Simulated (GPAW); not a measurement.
GaAs:

```xyz
2
Lattice="0.0000 2.8268 2.8268 2.8268 0.0000 2.8268 2.8268 2.8268 0.0000" Properties=species:S:1:pos:R:3 pbc="T T T"
As    4.2403    4.2403    4.2403
Ga    0.0000    0.0000    0.0000
```

| Property | Result |
| --- | --- |
| Program | GPAW 26.7.0 |
| Task | relaxation of cell and atoms |
| Functional | BLYP |
| Dispersion | D3(BJ) |
| Potentials or basis | PAW data sets generated in the run's folder for this functional |
| Cutoff | 600 eV |
| Basis | pw |
| k mesh | 8 × 8 × 8 |
| Occupations | fermi-dirac, width 0.05 eV |
| Spin | no spin polarisation |

At the start: pressure 1.8 GPa; volume 22.59 Å³/atom.

Problem. Where does the relaxation end?

Solution. Over 3 steps the energy falls by 3.2 meV/atom and the volume is 23.16 Å³/atom (+2.5 %); space group F-43m (No. 216, to 0.05 Å).

Step by step:
```
step  energy change (eV)  largest force (eV/Å)  pressure (GPa)  volume (Å³)
   1              0.0000                0.0000            1.83        45.18
   2             -0.0025                0.0000            1.42        45.43
   3             -0.0065                0.0000            0.05        46.32
```

Final structure:
```
CELL_PARAMETERS angstrom
0.00000 2.85037 2.85037
2.85037 0.00000 2.85037
2.85037 2.85037 0.00000
ATOMIC_POSITIONS crystal
As 0.75000 0.75000 0.75000
Ga 0.00000 0.00000 0.00000
```

Caveat: the real-space grid changes only in steps as the cell moves.

Timing: the BLYP+D3(BJ) cell relaxation behind this (2 atoms in its input) took 31 s of wall time on one thread of Arm Neoverse V1. The host was shared with other jobs.
